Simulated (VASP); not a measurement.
# NiO2 (C2/m) in VASP: a series of runs

Runs on NiO2. Level: PBE. Tasks: single point.

All numbers are computed with VASP 6.6.1; they aren't measurements. Logs are shortened: lines on timing, memory, paths and dates and some standing lists are left out, and cuts for length are marked.

## 1. The crystal as given

Symmetry: C2/m, No. 12, monoclinic system. Conventional cell: a = 4.875 Å, b = 2.814 Å, c = 4.802 Å, α = 90.00°, β = 109.55°, γ = 90.00°. Ni (site symmetry 2/m) is surrounded by 6 O at 1.92 to 1.95 Å. O (site symmetry m) is surrounded by 3 Ni at 1.92 to 1.95 Å.

## 2. Single point, PBE, collinear spin, ferromagnetic start

INCAR reads:

```
SYSTEM = NiO2
PREC     = Accurate       ! precision mode
ENCUT    = 520            ! plane-wave cutoff, eV
EDIFF    = 1E-6           ! SCF threshold, eV
ISMEAR   = 0              ! smearing method
SIGMA    = 0.05           ! smearing width, eV
LREAL    = .False.        ! projectors in reciprocal space
LASPH    = .True.         ! aspherical terms in the spheres
NELM     = 100            ! most SCF steps
ALGO     = Normal         ! electronic algorithm
ISIF     = 2              ! what is computed and relaxed
LWAVE    = .False.        ! write WAVECAR
LCHARG   = .False.        ! write CHGCAR
ISPIN    = 2              ! spin polarisation
MAGMOM   = 1 0 0          ! initial moments
LORBIT   = 11             ! projections on sites
LMAXMIX  = 4              ! l up to which the mixer works
GGA      = PE             ! functional
ADDGRID  = .False.
```

KPOINTS reads:

```
regular mesh
0
Gamma
  5 5 3
  0 0 0
```

POSCAR reads:

```
NiO2
1.0
    2.4377000000     -1.4070500000      0.0000000000
    2.4377000000      1.4070500000      0.0000000000
   -1.6073222799      0.0000000000      4.5253057372
Ni O
1 2
Direct
    0.0000000000      0.0000000000      0.0000000000
    0.2620000000      0.2620000000      0.7690000000
    0.7380000000      0.7380000000      0.2310000000
```

Potentials or basis: VASP PAW PBE potentials, release 64 (Ni, O).

The run is started by

```sh
$ cat potpaw_PBE.64/Ni/POTCAR potpaw_PBE.64/O/POTCAR > POTCAR
$ mpirun -np 1 vasp_std > vasp.out
```

OUTCAR:

```text
SYSTEM = NiO2
   PREC = Accurate
   ENCUT = 520
   EDIFF = 1E-6
   ISMEAR = 0
   LREAL = .False.
   LASPH = .True.
   NELM = 100
   ISIF = 2
   ISPIN = 2
   LORBIT = 11
   GGA = PE

 Found     24 irreducible k-points:

 Following reciprocal coordinates:
            Coordinates               Weight
  0.000000  0.000000  0.000000      1.000000
  0.200000  0.000000 -0.000000      4.000000
  0.400000  0.000000 -0.000000      4.000000
  0.200000  0.200000 -0.000000      2.000000
  0.400000  0.200000 -0.000000      4.000000
 -0.400000  0.200000  0.000000      4.000000
   k-points           NKPTS =     24   k-points in BZ     NKDIM =     24   number of bands    NBANDS=     16
   number of dos      NEDOS =    301   number of ions     NIONS =      3
   total plane-waves  NPLWV =  20736
   dimension x,y,z NGX =    24 NGY =   24 NGZ =   36
   dimension x,y,z NGXF=    48 NGYF=   48 NGZF=   72
   ions per type =               1   2
   NGX,Y,Z   is equivalent  to a cutoff of  14.18, 14.18, 12.46 a.u.
   NGXF,Y,Z  is equivalent  to a cutoff of  28.35, 28.35, 24.93 a.u.
 SYSTEM =  NiO2
   PREC   = accura    normal or accurate (medium, high low for compatibility)
   ISTART =      0    job   : 0-new  1-cont  2-samecut
   ICHARG =      2    charge: 1-file 2-atom 10-const
   ISPIN  =      2    spin polarized calculation?
   LNONCOLLINEAR =      F non collinear calculations
   LSORBIT =      F    spin-orbit coupling
   LASPH  =      T    aspherical Exc in radial PAW
   ENCUT  =  520.0 eV  38.22 Ry    6.18 a.u.   5.23  5.23  8.93*2*pi/ulx,y,z
   NELM   =    100;   NELMIN=  2; NELMDL= -5     # of ELM steps
   EDIFF  = 0.1E-05   stopping-criterion for ELM
   LREAL  =      F    real-space projection
   EDIFFG = 0.1E-04   stopping-criterion for IOM
   NSW    =      0    number of steps for IOM
   IBRION =     -1    ionic relax: 0-MD 1-quasi-New 2-CG
   NFREE  =      0    steps in history (QN), initial steepest desc. (CG)
   ISIF   =      2    stress and relaxation
   ISYM   =      2    0-nonsym 1-usesym 2-fastsym
   POTIM  = 0.5000    time-step for ionic-motion
   TEBEG  =    0.0;   TEEND  =   0.0 temperature during run
   PSTRESS=    0.0 pullay stress
   NELECT =      22.0000    total number of electrons
   NUPDOWN=      -1.0000    fix difference up-down
   EMIN   =  10.00;   EMAX   =-10.00  energy-range for DOS
   EFERMI =   0.00;   METHOD = LEGACY
   ISMEAR =     0;   SIGMA  =   0.05  broadening in eV -4-tet -1-fermi 0-gaus
   EFERMI_NEDOS =   21; number of points for ismear=-14 and -15
   IALGO  =     38    algorithm
   IMIX   =      4    mixing-type and parameters
     AMIX     =   0.40;   BMIX     =  1.00
     AMIX_MAG =   1.60;   BMIX_MAG =  1.00
  volume/ion in A,a.u.               =      10.35        69.83
  Fermi-wavevector in a.u.,A,eV,Ry     =   1.459575  2.758197 28.985306  2.130360
  Thomas-Fermi vector in A             =   2.576126
   LORBIT       =     11    0 simple, 1 ext, 2 COOP (PROOUT), +10 PAW based schemes
   GGA     = PE    functional components
   LHFCALC =     F    Hartree Fock is set to
   AEXX    =    0.0000 exact exchange contribution
   IVDW    =     0    specifies the selected vdW correction
   LEPSILON=     F    determine dielectric tensor
   LRPA    =     F    only Hartree local field effects (RPA)
 spin polarized calculation
 Gauss-broadening in eV      SIGMA  =   0.05
  energy-cutoff  :      520.00
  volume of cell :       31.04
 maximum number of plane-waves:       846
 NGX is ok and might be reduce to    24
   NGX = 11   NGY = 11   NGZ = 17

 number of electron      21.9999993 magnetization      -0.0000248

 number of electron      21.9999993 magnetization       0.0000025

 Free energy of the ion-electron system (eV)
  ---------------------------------------------------
  ext. energy  EPLUGINS =         0.00000000
  ---------------------------------------------------
  free energy    TOTEN  =       -17.26021000 eV

  energy without entropy =      -17.26021000  energy(sigma->0) =      -17.26021000

 E-fermi :   2.9570     XC(G=0): -11.0229

 val. band max:        2.6693914599   @ k =   0.2000   0.0000   0.3333
 cond. band min:       3.6753539830   @ k =  -0.2000  -0.2000   0.3333
 fundamental gap:      1.0059625231
 Fermi energy:         2.9570256983

 spin component 1

 k-point     1 :       0.0000    0.0000    0.0000
  band No.  band energies     occupation
      1     -16.2082      1.00000
      2     -14.2517      1.00000
      3      -2.8900      1.00000
      4      -1.9347      1.00000
      5      -1.8556      1.00000
      6       0.7626      1.00000
[... 8 lines left out ...]
     15      13.7621      0.00000
     16      18.3017      0.00000

 k-point     2 :       0.2000    0.0000   -0.0000
  band No.  band energies     occupation
      1     -15.7517      1.00000
      2     -14.2393      1.00000
      3      -2.3495      1.00000
      4      -1.9930      1.00000
      5      -1.6445      1.00000
      6      -0.4812      1.00000
[... 8 lines left out ...]
     15      15.4837      0.00000
     16      17.9090      0.00000

 k-point     3 :       0.4000    0.0000   -0.0000
  band No.  band energies     occupation
      1     -14.8191      1.00000
      2     -14.3076      1.00000
      3      -2.7754      1.00000
      4      -1.6862      1.00000
      5      -1.4790      1.00000
      6      -0.9938      1.00000
[... 8 lines left out ...]
     15      16.1882      0.00000
     16      17.6556      0.00000

 k-point     4 :       0.2000    0.2000   -0.0000
  band No.  band energies     occupation
      1     -15.7327      1.00000
      2     -14.2644      1.00000
      3      -2.2640      1.00000
      4      -2.0254      1.00000
      5      -1.7347      1.00000
      6      -0.4691      1.00000
[... 8 lines left out ...]
     15      15.3047      0.00000
     16      17.9186      0.00000

 k-point     5 :       0.4000    0.2000   -0.0000
  band No.  band energies     occupation
      1     -15.0305      1.00000
      2     -14.2747      1.00000
      3      -2.2271      1.00000
      4      -2.0948      1.00000
      5      -1.3052      1.00000
      6      -0.8885      1.00000
[... 8 lines left out ...]
     15      16.5783      0.00000
     16      17.8575      0.00000

 k-point     6 :      -0.4000    0.2000    0.0000
  band No.  band energies     occupation
      1     -14.4375      1.00000
      2     -14.3865      1.00000
      3      -2.6343      1.00000
      4      -2.1202      1.00000
      5      -1.2127      1.00000
      6      -0.5716      1.00000
[... 8 lines left out ...]
     15      16.0942      0.00000
     16      18.0797      0.00000

 [... further k-points ...]

 spin component 2

 k-point     1 :       0.0000    0.0000    0.0000
  band No.  band energies     occupation
      1     -16.2082      1.00000
      2     -14.2517      1.00000
      3      -2.8899      1.00000
      4      -1.9347      1.00000
      5      -1.8556      1.00000
      6       0.7628      1.00000
[... 8 lines left out ...]
     15      13.7621      0.00000
     16      18.3017      0.00000

 k-point     2 :       0.2000    0.0000   -0.0000
  band No.  band energies     occupation
      1     -15.7517      1.00000
      2     -14.2393      1.00000
      3      -2.3494      1.00000
      4      -1.9929      1.00000
      5      -1.6444      1.00000
      6      -0.4811      1.00000
[... 8 lines left out ...]
     15      15.4837      0.00000
     16      17.9090      0.00000

 k-point     3 :       0.4000    0.0000   -0.0000
  band No.  band energies     occupation
      1     -14.8191      1.00000
      2     -14.3076      1.00000
      3      -2.7753      1.00000
      4      -1.6862      1.00000
      5      -1.4789      1.00000
      6      -0.9938      1.00000
[... 8 lines left out ...]
     15      16.1882      0.00000
     16      17.6556      0.00000

 k-point     4 :       0.2000    0.2000   -0.0000
  band No.  band energies     occupation
      1     -15.7327      1.00000
      2     -14.2644      1.00000
      3      -2.2639      1.00000
      4      -2.0254      1.00000
      5      -1.7347      1.00000
      6      -0.4690      1.00000
[... 8 lines left out ...]
     15      15.3047      0.00000
     16      17.9186      0.00000

 k-point     5 :       0.4000    0.2000   -0.0000
  band No.  band energies     occupation
      1     -15.0305      1.00000
      2     -14.2747      1.00000
      3      -2.2270      1.00000
      4      -2.0947      1.00000
      5      -1.3051      1.00000
      6      -0.8884      1.00000
[... 8 lines left out ...]
     15      16.5783      0.00000
     16      17.8575      0.00000

 k-point     6 :      -0.4000    0.2000    0.0000
  band No.  band energies     occupation
      1     -14.4375      1.00000
      2     -14.3865      1.00000
      3      -2.6343      1.00000
      4      -2.1202      1.00000
      5      -1.2127      1.00000
      6      -0.5716      1.00000
[... 8 lines left out ...]
     15      16.0943      0.00000
     16      18.0798      0.00000

 [... further k-points ...]

------------------------ aborting loop because EDIFF is reached ----------------------------------------

  FORCE on cell =-STRESS in cart. coord.  units (eV):
  Direction    XX          YY          ZZ          XY          YZ          ZX
  --------------------------------------------------------------------------------------
  -------------------------------------------------------------------------------------
  Total       -1.4209432     -1.1421610     -2.7921147      0.0000000      0.0000000      0.4516333
  in kB      -73.3364004    -58.9481530   -144.1040327      0.0000000      0.0000000     23.3092767
  external PRESSURE =     -92.1295287 kB  Pullay stress =       0.0000000 kB

 VOLUME and BASIS-vectors are now :
 -----------------------------------------------------------------------------
  energy-cutoff  :      520.00
  volume of cell :       31.04
      direct lattice vectors                 reciprocal lattice vectors
     2.437700000 -1.407050000  0.000000000     0.205111375 -0.355353399  0.072852555
     2.437700000  1.407050000  0.000000000     0.205111375  0.355353399  0.072852555
    -1.607322280  0.000000000  4.525305737     0.000000000  0.000000000  0.220979544

 POSITION                                       TOTAL-FORCE (eV/Angst)
 -----------------------------------------------------------------------------------
      0.00000      0.00000      0.00000         0.000000      0.000000     -0.000000
      0.04132      0.00000      3.47996        -0.221067      0.000000      1.675031
      3.22675      0.00000      1.04535         0.221067      0.000000     -1.675031
 -----------------------------------------------------------------------------------
    total drift:                                0.000000      0.000000     -0.000000

  FREE ENERGIE OF THE ION-ELECTRON SYSTEM (eV)
  ---------------------------------------------------
  free  energy   TOTEN  =       -17.2602100048 eV

  energy  without entropy=      -17.2602100048  energy(sigma->0) =      -17.26021000

 total charge

# of ion       s       p       d       tot
------------------------------------------
    1        0.459   0.685   8.146   9.290
    2        1.597   3.269   0.000   4.866
    3        1.597   3.269   0.000   4.866
--------------------------------------------------
tot          3.653   7.223   8.146  19.022

 magnetization (x)

# of ion       s       p       d       tot
------------------------------------------
    1       -0.000  -0.000   0.000   0.000
    2        0.000  -0.000   0.000  -0.000
    3        0.000  -0.000   0.000  -0.000
--------------------------------------------------
tot         -0.000  -0.000   0.000   0.000
```

It took 13 s on 1 thread of Intel Xeon 6975P-C (Granite Rapids), shared host; peak memory 0.17 GiB.

These settings aren't checked as converged: the numbers below hold their error.

What came out:

```
Free energy                                           : -17.2602 eV
Pressure                                              : -9.2 GPa
Largest force                                         : 1.690 eV/Å
Band gap on the k mesh                                : 1.01 eV, indirect (least direct gap 1.05 eV)
Net moment                                            : 0.00 μB per cell
Valence electrons inside the program's atomic spheres : Ni 9.29; O 4.87
```

Caveat: the k mesh is coarse (spacing up to 0.52 Å⁻¹), so the values aren't converged; an odd mesh through Γ misses points on the zone boundary, where band edges often lie; forces of over 1 eV/Å show positions far from the minimum, so gaps and moduli don't describe the material at rest.

## 3. Single point, PBE, collinear spin, ferromagnetic start

Edit INCAR of step 2 so:

```diff
@@ -2,3 +2,3 @@
 PREC     = Accurate       ! precision mode
-ENCUT    = 520            ! plane-wave cutoff, eV
+ENCUT    = 340            ! plane-wave cutoff, eV
 EDIFF    = 1E-6           ! SCF threshold, eV
```

KPOINTS reads:

```
regular mesh
0
Gamma
  7 7 4
  0 0 0
```

POSCAR is that of step 2.

Potentials or basis: VASP PAW PBE potentials, release 64 (Ni, O).

The run is started by

```sh
$ cat potpaw_PBE.64/Ni/POTCAR potpaw_PBE.64/O/POTCAR > POTCAR
$ mpirun -np 1 vasp_std > vasp.out
```

Run time: 20 s. Hardware: 1 thread of Intel Xeon 6975P-C (Granite Rapids), shared host; peak memory 0.15 GiB.

The run converged, but a check on its numbers failed (symmetry, net force, bounds or a known fault of this set-up), so they aren't taken as properties of the crystal.

Caveat: the cutoff lies under the usual one of these potentials, so the numbers hold a large basis-set error; the pressure on the cell as given is tens of GPa; an odd mesh through Γ misses points on the zone boundary, where band edges often lie; forces of over 1 eV/Å show positions far from the minimum, so gaps and moduli don't describe the material at rest.

## 4. Single point, PBE, collinear spin, ferromagnetic start

Edit INCAR of step 3 so:

```diff
@@ -2,3 +2,3 @@
 PREC     = Accurate       ! precision mode
-ENCUT    = 340            ! plane-wave cutoff, eV
+ENCUT    = 650            ! plane-wave cutoff, eV
 EDIFF    = 1E-6           ! SCF threshold, eV
```

KPOINTS reads:

```
regular mesh
0
Gamma
  5 5 3
  0 0 0
```

POSCAR is that of step 3.

The run is started by

```sh
$ cat potpaw_PBE.64/Ni/POTCAR potpaw_PBE.64/O/POTCAR > POTCAR
$ mpirun -np 1 vasp_std > vasp.out
```

It took 14 s on 1 thread of Intel Xeon 6975P-C (Granite Rapids), shared host; peak memory 0.18 GiB.

The run converged, but some of its settings lie outside the range that counts as converged, so its numbers aren't taken as properties of the crystal.

Results:

```
Free energy                                           : -17.2647 eV
Pressure                                              : -9.5 GPa
Largest force                                         : 1.694 eV/Å
Band gap on the k mesh                                : 1.01 eV, indirect (least direct gap 1.05 eV)
Net moment                                            : 0.00 μB per cell
Valence electrons inside the program's atomic spheres : Ni 9.29; O 4.86
```

Caveat: the k mesh is coarse (spacing up to 0.52 Å⁻¹), so the values aren't converged; an odd mesh through Γ misses points on the zone boundary, where band edges often lie; forces of over 1 eV/Å show positions far from the minimum, so gaps and moduli don't describe the material at rest.

## 5. Single point, PBE, collinear spin, ferromagnetic start

Edit INCAR of step 4 so:

```diff
@@ -2,3 +2,3 @@
 PREC     = Accurate       ! precision mode
-ENCUT    = 650            ! plane-wave cutoff, eV
+ENCUT    = 400            ! plane-wave cutoff, eV
 EDIFF    = 1E-6           ! SCF threshold, eV
```

KPOINTS reads:

```
regular mesh
0
Gamma
  7 7 4
  0 0 0
```

POSCAR is that of step 4.

The run is started by

```sh
$ cat potpaw_PBE.64/Ni/POTCAR potpaw_PBE.64/O/POTCAR > POTCAR
$ mpirun -np 1 vasp_std > vasp.out
```

Run time: 21 s. Hardware: 1 thread of Intel Xeon 6975P-C (Granite Rapids), shared host; peak memory 0.15 GiB.

These settings aren't checked as converged: the numbers below hold their error.

What came out:

```yaml
Free_energy: -17.2928 eV
Largest_force: 1.680 eV/Å
Band_gap_on_the_k_mesh: 0.73 eV, indirect (least direct gap 0.91 eV)
Net_moment: 0.00 μB per cell
Valence_electrons_inside_the_program's_atomic_spheres: Ni 9.29; O 4.91
```

Caveat: the cutoff is under 1.25 times the usual one of these potentials, so pressure, stress and relaxed cells hold a basis-set (Pulay) error; an odd mesh through Γ misses points on the zone boundary, where band edges often lie; forces of over 1 eV/Å show positions far from the minimum, so gaps and moduli don't describe the material at rest.

## 6. Single point, PBE, collinear spin, ferromagnetic start

Edit INCAR of step 5 so:

```diff
@@ -2,3 +2,3 @@
 PREC     = Accurate       ! precision mode
-ENCUT    = 400            ! plane-wave cutoff, eV
+ENCUT    = 220            ! plane-wave cutoff, eV
 EDIFF    = 1E-6           ! SCF threshold, eV
```

KPOINTS reads:

```
regular mesh
0
Gamma
  10 10 5
  0 0 0
```

POSCAR is that of step 5.

Potentials or basis: VASP PAW PBE potentials, release 64 (Ni, O).

The run is started by

```sh
$ cat potpaw_PBE.64/Ni/POTCAR potpaw_PBE.64/O/POTCAR > POTCAR
$ mpirun -np 1 vasp_std > vasp.out
```

Run time: 18 s. Hardware: 1 thread of Intel Xeon 6975P-C (Granite Rapids), shared host; peak memory 0.14 GiB.

The run converged, but a check on its numbers failed (symmetry, net force, bounds or a known fault of this set-up), so they aren't taken as properties of the crystal.

Caveat: the cutoff lies under the usual one of these potentials, so the numbers hold a large basis-set error; the pressure on the cell as given is tens of GPa; an odd mesh through Γ misses points on the zone boundary, where band edges often lie; forces of over 1 eV/Å show positions far from the minimum, so gaps and moduli don't describe the material at rest.

## 7. For comparison

An earlier run on the cell as given: functional PBE; potentials or basis VASP PAW PBE potentials, release 64 (Ni, O); cutoff 520 eV; k mesh 11 × 11 × 6; occupations fermi-dirac, width 0.05 eV; collinear spin, ferromagnetic start; starting moments [1.0, 0.0, 0.0] μB.

- Pressure: -9.3 GPa
- Largest force: 1.685 eV/Å
- Band gap on the k mesh: 0.72 eV, indirect (least direct gap 0.87 eV)
- Net moment: 0.00 μB per cell
- Valence electrons inside the program's atomic spheres: Ni 9.29; O 4.87
